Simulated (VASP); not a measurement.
# RbCl (Pm-3m) in VASP: phonons with LDA

Aim: the phonons of RbCl with LDA.

Everything below comes from runs of VASP 6.6.1. Logs are shortened: lines on timing, memory, paths and dates and some standing lists are left out, and cuts for length are marked.

## 1. Starting point

It takes space group Pm-3m (No. 221, cubic). Conventional cell: a = 3.785 Å, b = 3.785 Å, c = 3.785 Å, α = 90.00°, β = 90.00°, γ = 90.00°. Rb (site symmetry m-3m) is surrounded by 8 Cl at 3.28 Å. Cl (site symmetry m-3m) has 8 Rb at 3.28 Å as nearest neighbours.

Measurements of this composition are mostly on another form, of space group No. 225.

## 2. Phonons, LDA

File INCAR:

```
SYSTEM = RbCl
  PREC = Accurate
  ENCUT = 520
  EDIFF = 1E-8
  ISMEAR = 0
  SIGMA = 0.01
  LREAL = .False.
  LASPH = .True.
  NELM = 60
  ALGO = Normal
  ISIF = 2
  LWAVE = .False.
  LCHARG = .True.
  NBANDS = 15
  IBRION = 8
  NSW = 1
  LEPSILON = .True.
```

File KPOINTS:

```
regular mesh
0
Gamma
  6 6 6
  0 0 0
```

File POSCAR:

```
RbCl
1.0
    3.7846703094      0.0000000000      0.0000000000
    0.0000000000      3.7846703094      0.0000000000
    0.0000000000      0.0000000000      3.7846703094
Rb Cl
1 1
Direct
    0.0000000000      0.0000000000      0.0000000000
    0.5000000000      0.5000000000      0.5000000000
```

Potentials or basis: VASP PAW LDA potentials, release 64 (Rb_sv, Cl).

On the command line:

```sh
$ cat potpaw_LDA.64/Rb_sv/POTCAR potpaw_LDA.64/Cl/POTCAR > POTCAR
$ mpirun -np 1 vasp_std > vasp.out
```

OUTCAR:

```text
SYSTEM = RbCl
   PREC = Accurate
   ENCUT = 520
   EDIFF = 1E-8
   ISMEAR = 0
   LREAL = .False.
   LASPH = .True.
   NELM = 60
   ISIF = 2
   IBRION = 8
   NSW = 1
   LEPSILON = .True.

 ion  position               nearest neighbor table
   1  0.000  0.000  0.000-   2 3.28   2 3.28   2 3.28   2 3.28   2 3.28   2 3.28   2 3.28   2 3.28

   2  0.500  0.500  0.500-   1 3.28   1 3.28   1 3.28   1 3.28   1 3.28   1 3.28   1 3.28   1 3.28

  LATTYP: Found a simple cubic cell.
 ALAT       =     3.7846703094

  Lattice vectors:

 A1 = (   3.7846703094,   0.0000000000,   0.0000000000)
 A2 = (   0.0000000000,   3.7846703094,   0.0000000000)
 A3 = (   0.0000000000,   0.0000000000,   3.7846703094)

Analysis of symmetry for initial positions (statically):
=====================================================================
 Subroutine PRICEL returns:
 Original cell was already a primitive cell.

 Routine SETGRP: Setting up the symmetry group for a
 simple cubic supercell.

 Subroutine GETGRP returns: Found 48 space group operations
 (whereof 48 operations were pure point group operations)
 out of a pool of 48 trial point group operations.

The static configuration has the point symmetry O_h .

Analysis of symmetry for dynamics (positions and initial velocities):
=====================================================================
 Subroutine PRICEL returns:
 Original cell was already a primitive cell.

 Routine SETGRP: Setting up the symmetry group for a
 simple cubic supercell.

 Subroutine GETGRP returns: Found 48 space group operations
 (whereof 48 operations were pure point group operations)
 out of a pool of 48 trial point group operations.

The dynamic configuration has the point symmetry O_h .

 Subroutine INISYM returns: Found 48 space group operations
 (whereof 48 operations are pure point group operations),
 and found     1 'primitive' translations

----------------------------------------------------------------------------------------

                                     Primitive cell

  volume of cell :      54.2106

  direct lattice vectors                    reciprocal lattice vectors
     3.784670309  0.000000000  0.000000000     0.264223808  0.000000000  0.000000000
     0.000000000  3.784670309  0.000000000     0.000000000  0.264223808  0.000000000
     0.000000000  0.000000000  3.784670309     0.000000000  0.000000000  0.264223808

  length of vectors
     3.784670309  3.784670309  3.784670309     0.264223808  0.264223808  0.264223808

  position of ions in fractional coordinates (direct lattice)
     0.000000000  0.000000000  0.000000000
     0.500000000  0.500000000  0.500000000

  ion indices of the primitive-cell ions
   primitive index   ion index
                 1           1
                 2           2

----------------------------------------------------------------------------------------

 KPOINTS: regular mesh

[... 507 lines left out ...]

 Free energy of the ion-electron system (eV)
  ---------------------------------------------------
  ---------------------------------------------------
  free energy    TOTEN  =        -0.31021247 eV

  energy without entropy =       -0.31021247

------------------------ aborting loop because EDIFF is reached ----------------------------------------

--------------------------------------- Ionic step        2  -------------------------------------------

------------------------ aborting loop because EDIFF is reached ----------------------------------------

--------------------------------------- Ionic step        3  -------------------------------------------

------------------------ aborting loop because EDIFF is reached ----------------------------------------

 PIEZOELECTRIC TENSOR FIELD DIRECTION 3  (e Angst)
 -----------------------------------------------------------------------------
    -0.00013  0.00000  0.00000           (  0.00000  0.00000  0.00000)
     0.00000 -0.00013 -0.00000           (  0.00000  0.00000 -0.00000)
     0.00000  0.00000 -0.00182           (  0.00000 -0.00000  0.00000)

 PIEZOELECTRIC TENSOR FIELD DIRECTION 3  (C/m^2)
 -----------------------------------------------------------------------------
    -0.00004  0.00000  0.00000
     0.00000 -0.00004 -0.00000
     0.00000  0.00000 -0.00054

--------------------------------------- Ionic step        4  -------------------------------------------

------------------------ aborting loop because EDIFF is reached ----------------------------------------

[... ionic steps 5 to 6 ...]

--------------------------------------- Ionic step        7  -------------------------------------------

 Free energy of the ion-electron system (eV)
  ---------------------------------------------------
  ---------------------------------------------------
  free energy    TOTEN  =        -0.19274398 eV

  energy without entropy =       -0.19274398

------------------------ aborting loop because EDIFF is reached ----------------------------------------

 INTERNAL STRAIN TENSOR  FOR ION    2  DIRECTION 1   (eV/Angst):
 -----------------------------------------------------------------------------
     0.01125 -0.00000 -0.00000
     0.00000  0.00374  0.00000
     0.00000  0.00000  0.00374

 MACROSCOPIC STATIC DIELECTRIC TENSOR (including local field effects in DFT)
 ------------------------------------------------------
           2.908006    -0.000000     0.000000
           0.000000     2.908006     0.000000
          -0.000000     0.000000     2.908006
 ------------------------------------------------------

 PIEZOELECTRIC TENSOR (including local field effects)  for field in x, y, z        (e  Angst)
          XX          YY          ZZ          XY          YZ          ZX
  --------------------------------------------------------------------------------
  x     0.00000     0.00000     0.00000     0.00000     0.00000     0.00000
  y     0.00000     0.00000     0.00000     0.00000     0.00000     0.00000
  z     0.00000     0.00000     0.00000     0.00000     0.00000     0.00000

 PIEZOELECTRIC TENSOR (including local field effects)  for field in x, y, z        (C/m^2)
          XX          YY          ZZ          XY          YZ          ZX
  --------------------------------------------------------------------------------
  x     0.00000     0.00000     0.00000     0.00000     0.00000     0.00000
  y     0.00000     0.00000     0.00000     0.00000     0.00000     0.00000
  z     0.00000     0.00000     0.00000     0.00000     0.00000     0.00000

 BORN EFFECTIVE CHARGES (including local field effects) (in |e|, cummulative output)
 ---------------------------------------------------------------------------------
 ion    1
    1     1.23431     0.00000     0.00000
    2     0.00000     1.23431     0.00000
    3    -0.00000    -0.00000     1.23431
 ion    2
    1    -1.23431    -0.00000    -0.00000
    2    -0.00000    -1.23431    -0.00000
    3     0.00000     0.00000    -1.23431

 INTERNAL STRAIN TENSOR FOR ION    2 for displacements in x,y,z  (eV/Angst):
          X           Y           Z          XY          YZ          ZX
  --------------------------------------------------------------------------------
  x     0.00000     0.00000     0.00000     0.00000     0.00000     0.00000
  y     0.00000     0.00000     0.00000     0.00000     0.00000     0.00000
  z     0.00000     0.00000     0.00000     0.00000     0.00000     0.00000

 SECOND DERIVATIVES (NOT SYMMETRIZED)
 ------------------------------------
               1X          1Y          1Z          2X          2Y          2Z
  1X    -1.359002   -0.000000   -0.000000    1.359002    0.000000    0.000000
  1Y    -0.000000   -1.359002   -0.000000    0.000000    1.359002    0.000000
  1Z    -0.000000   -0.000000   -1.359002    0.000000    0.000000    1.359002
  2X     1.343050    0.000000    0.000000   -1.343050   -0.000000    0.000000
  2Y     0.000000    1.343050   -0.000000   -0.000000   -1.343050    0.000000
  2Z    -0.000000    0.000000    1.343050    0.000000    0.000000   -1.343050

 Eigenvectors and eigenvalues of the dynamical matrix
 ----------------------------------------------------

   1 f  =    3.625566 THz    22.780103 2PiTHz  120.935864 cm-1    14.994129 meV
             X         Y         Z           dx          dy          dz
      0.000000  0.000000  0.000000     0.000000   -0.000000   -0.543735
      1.892335  1.892335  1.892335    -0.000000   -0.000000    0.839257
[... 21 lines left out ...]
   6 f/i=    0.009768 THz     0.061372 2PiTHz    0.325816 cm-1     0.040396 meV
             X         Y         Z           dx          dy          dz
      0.000000  0.000000  0.000000    -0.743024   -0.388215    0.039460
      1.892335  1.892335  1.892335    -0.481387   -0.251515    0.025565

--------------------------------------------------------------------------------------------------------

 MACROSCOPIC STATIC DIELECTRIC TENSOR IONIC CONTRIBUTION
 ------------------------------------------------------
           3.764075     0.000000     0.000000
           0.000000     3.764075     0.000000
           0.000000     0.000000     3.764075
 ------------------------------------------------------

 ELASTIC MODULI CONTR FROM IONIC RELAXATION (kBar)
 Direction    XX          YY          ZZ          XY          YZ          ZX
 --------------------------------------------------------------------------------
 XX           0.0000      0.0000      0.0000      0.0000      0.0000      0.0000
 YY           0.0000      0.0000      0.0000      0.0000      0.0000      0.0000
 ZZ           0.0000      0.0000      0.0000      0.0000      0.0000      0.0000
 XY           0.0000      0.0000      0.0000      0.0000      0.0000      0.0000
 YZ           0.0000      0.0000      0.0000      0.0000      0.0000      0.0000
 ZX           0.0000      0.0000      0.0000      0.0000      0.0000      0.0000
 --------------------------------------------------------------------------------

 PIEZOELECTRIC TENSOR IONIC CONTR  for field in x, y, z        (C/m^2)
          XX          YY          ZZ          XY          YZ          ZX
  --------------------------------------------------------------------------------
  x     0.00000     0.00000     0.00000     0.00000     0.00000     0.00000
  y     0.00000     0.00000     0.00000     0.00000     0.00000     0.00000
  z     0.00000     0.00000     0.00000     0.00000     0.00000     0.00000
```

Wall time 2.6 min (1 thread of Intel Xeon Platinum 8488C (Sapphire Rapids), shared host); peak memory 0.21 GiB.

Results:

* Electronic dielectric tensor (diagonal): 2.91
* Born charges (mean of the diagonal): Rb +1.23; Cl -1.23 e
* Highest phonon frequency at Γ, LO-TO splitting left out: 121 cm⁻¹

Phonon frequencies in cm⁻¹ (negative: imaginary):
```
              q point        frequencies
(0.000, 0.000, 0.000)  0 0 0 121 121 121
```

Electronic dielectric tensor:
```
2.91 0.00 0.00
0.00 2.91 0.00
0.00 0.00 2.91
```

Born effective charge tensors (e):
atom 1, Rb
```
1.23 0.00 0.00
0.00 1.23 0.00
0.00 0.00 1.23
```
atom 2, Cl
```
-1.23  0.00  0.00
 0.00 -1.23  0.00
 0.00  0.00 -1.23
```
